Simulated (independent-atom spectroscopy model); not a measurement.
**Data sheet for SrSb₂Pd₂ from an independent-atom model**

Density 7.7 g/cm³ (from a DFT-relaxed cell); formula mass 544 g/mol; mass fractions Sr 16.1 %, Sb 44.8 %, Pd 39.1 %.

**Neutron scattering length density.** Calculated from tabulated bound coherent scattering lengths (real part) and cross sections, with absorption scaled as 1/v; nuclear scattering only.

Wavelength 1 Å.

```
Scattering length density                                : 2.56 × 10⁻⁶ Å⁻²
Critical q                                               : 0.0113 Å⁻¹
Absorption coefficient                                   : 0.118 cm⁻¹
Incoherent coefficient                                   : 0.00210 cm⁻¹
N × coherent cross section (no crystal structure)        : 0.194 cm⁻¹
1/e length, absorption and incoherent                    : 83.2 mm
X-ray scattering length density at Cu Kα (rₑNΣf₁, Henke) : 55.7 × 10⁻⁶ Å⁻²
```

**Ion backscattering.** Simulated ion backscattering from a thin film (Rutherford cross sections with L'Ecuyer screening, mean atomic weights, no energy loss or resonances); ideal resolution, and atoms about as light as the ion give no peak.

Conditions: 2 MeV ⁴He ions, scattering angle 160°.

```tsv
energy (keV)	assignment	relative intensity	kinematic factor	cross section (b/sr)
1675	Sr	27.8	0.8375	1.97
1728	Pd	81.4	0.8642	2.88
1760	Sb	100.0	0.8802	3.54
```
